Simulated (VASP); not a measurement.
**K3Sb: single point with PBE**

The system is K3Sb.

```
K Sb
1.0
     6.07353    0.00000    0.00000
    -3.03676    5.25983    0.00000
     0.00000    0.00000   10.77764
K Sb
6 2
Direct
  0.33333 0.66667 0.91784
  0.66667 0.33333 0.41784
  0.00000 0.00000 0.25000
  0.00000 0.00000 0.75000
  0.33333 0.66667 0.58216
  0.66667 0.33333 0.08216
  0.66667 0.33333 0.75000
  0.33333 0.66667 0.25000
```

The cell comes from a database or a generator and needn't be the stable form of this composition.

```
Program                : VASP 6.6.1
Task                   : single point
Functional             : PBE
Potentials or basis    : VASP PAW PBE potentials, release 64 (K_sv, Sb)
Cutoff                 : 520 eV
k mesh                 : 3 × 3 × 2
Occupations            : gaussian, width 0.1 eV
Spin                   : no spin polarisation
Dipole correction      : no
Further INCAR settings : ALGO = Fast; EDIFF = 1e-07; NBANDS = 42
```

```
Pressure               : 0.3 GPa
Largest force          : 0.013 eV/Å
Band gap on the k mesh : 0.42 eV, indirect (least direct gap 0.44 eV)
```

Forces on the atoms (eV/Å):
```
K    0.000  0.000  0.013
K    0.000  0.000  0.013
K    0.000  0.000  0.000
K    0.000  0.000  0.000
K    0.000  0.000 -0.013
K    0.000  0.000 -0.013
Sb   0.000  0.000  0.000
Sb   0.000  0.000  0.000
```

Levels at points of the mesh, in eV from the valence-band top:
| k point | band 30 | band 31 | band 32 | band 33 | band 34 | band 35 |
| --- | --- | --- | --- | --- | --- | --- |
| (0.00, 0.00, 0.00) | -0.03 | -0.02 | -0.02 | 0.42 | 2.27 | 3.05 |
| (0.00, 0.00, 0.50) | -0.06 | -0.06 | -0.06 | 1.58 | 1.58 | 3.08 |

Run time: 4.1 min on 1 thread of Intel(R) Xeon(R) Platinum 8488C (Sapphire Rapids), on a shared host, peak memory 0.44 GiB.

Caveat: spin-orbit coupling is left out, which moves the levels of the heavy elements; an odd mesh through Γ misses points on the zone boundary, where band edges often lie.
